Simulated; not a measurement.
## Structures of Ga₂AsP: which is lowest?

Plane-wave DFT with scalar-relativistic PAW potentials, cutoff 420 eV, Γ-centred meshes chosen by cell and gap, Gaussian smearing with energies taken to zero width. Every cell was relaxed (cell and atoms) in a run of its own, within the symmetry of its start. Functional: PBE.

Relaxed structures (starts from databases or built by putting these elements on another compound's sites):
A. P6_3/mmc, 8 atoms in the computed cell, a = 3.666 Å, c = 12.731 Å; sites (symmetry × multiplicity) Ga 3m. × 4, P -6m2 × 2, As -3m. × 2; start: built
B. R3m, 4 atoms in the computed cell, a = 3.976 Å, c = 19.494 Å; sites (symmetry × multiplicity) Ga 3m × 3 + 3m × 3, P 3m × 3, As 3m × 3; start: database
C. P4/nmm, 8 atoms in the computed cell, a = 4.058 Å, c = 10.055 Å; sites (symmetry × multiplicity) Ga -4m2 × 2 + 4mm × 2, P -4m2 × 2, As 4mm × 2; start: built
D. R-3m, 4 atoms in the computed cell, a = 3.686 Å, c = 18.737 Å; sites (symmetry × multiplicity) Ga 3m × 6, P -3m × 3, As -3m × 3; start: built

Task: Rank them by energy. Could pressure change the order?

Result:
```csv
structure,group,E − E(lowest) (meV/atom),V (Å³/atom),gap on mesh (eV)
B,R3m,0.0,22.24,0.73
D,R-3m,353,18.37,0.00
A,P6_3/mmc,380,18.52,0.00
C,P4/nmm,524,20.70,0.00
```

B is lowest, 353 meV/atom under D. D is denser by 3.88 Å³/atom, so pressure favours it: ΔE/ΔV, with ΔE in eV and 1 eV/Å³ = 160.2 GPa, gives about 15 GPa for equal enthalpy if both cells were rigid, a rough figure since the two compress differently. Other structures may lie lower than all of these, and vibrations aren't counted.

Run times: 4 timed runs behind this (PBE cell relaxation; inputs of 4 to 8 atoms) took 92 s to 8.4 min of wall time each, on one thread of Arm Neoverse V1 or Intel Xeon at 2.6 GHz (Ice Lake). Launch command: `dft run input.yaml --threads 1 --pin off --max-ram 2560MiB --backend cpu --events-out ev --progress --plain --runs-dir out`. The hosts were shared, so the times are rough. The program was a development build.
